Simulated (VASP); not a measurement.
Cu3AsSe4:

```xyz
8
Lattice="-2.7797 2.7797 5.5251 2.7797 -2.7797 5.5251 2.7797 2.7797 -5.5251" Properties=species:S:1:pos:R:3 pbc="T T T"
Cu    2.7797    0.0000    2.7625
Cu    0.0000    2.7797    2.7625
Cu    0.0000    0.0000    5.5251
As    0.0000    0.0000    0.0000
Se   -1.3690    1.3690    6.9488
Se    1.4108    1.4108   -1.4238
Se    1.3690   -1.3690    6.9488
Se    1.3690    1.3690    4.1013
```

The cell comes from a database or a generator and needn't be the stable form of this composition.

- Program: VASP 6.6.1
- Task: relaxation of cell and atoms
- Functional: LDA
- Potentials or basis: VASP PAW LDA potentials, release 64 (Cu, As, Se)
- Cutoff: 600 eV
- k mesh: 10 × 10 × 10
- Occupations: methfessel-paxton, width 0.1 eV
- Spin: no spin polarisation

At the start: pressure -3.2 GPa; volume 21.35 Å³/atom.

**Question.** Where does the relaxation end?

**Answer.** Over 8 steps the energy falls by 12.6 meV/atom and the volume is 20.40 Å³/atom (-4.4 %); space group I-42m (No. 121, to 0.05 Å).

Step by step:
```
step  energy change (eV)  largest force (eV/Å)  pressure (GPa)  volume (Å³)
   1              0.0000                0.2700           -3.22       170.77
   2             -0.0780                0.2056            1.40       160.39
   3             -0.0876                0.2247            0.18       162.86
   4             -0.0956                0.1388            0.05       162.95
   5             -0.1005                0.0324            0.07       163.09
   6             -0.1005                0.0329            0.02       163.09
   7             -0.1005                0.0342            0.04       163.10
   8             -0.1008                0.0098            0.00       163.24
```

Final structure:
```xyz
8
Lattice="-2.7404 2.7404 5.4340 2.7404 -2.7404 5.4340 2.7404 2.7404 -5.4340" Properties=species:S:1:pos:R:3 pbc="T T T"
Cu    2.7404    0.0000    2.7170
Cu    0.0000    2.7404    2.7170
Cu    0.0000    0.0000    5.4340
As    0.0000    0.0000    0.0000
Se    1.4148    4.0661    1.4199
Se    1.4148    1.4148   -1.4199
Se    1.3257   -1.3257    6.8539
Se    1.3257    1.3257    4.0140
```

Caveat: the run has no spin polarisation.

Run time: the LDA cell relaxation behind this (8 atoms in its input) took 23 min of wall time on 4 MPI ranks of Intel Xeon Platinum 8488C (Sapphire Rapids). Launch command: `mpirun -np 4 vasp_std > vasp.out`. The host was shared with other jobs.
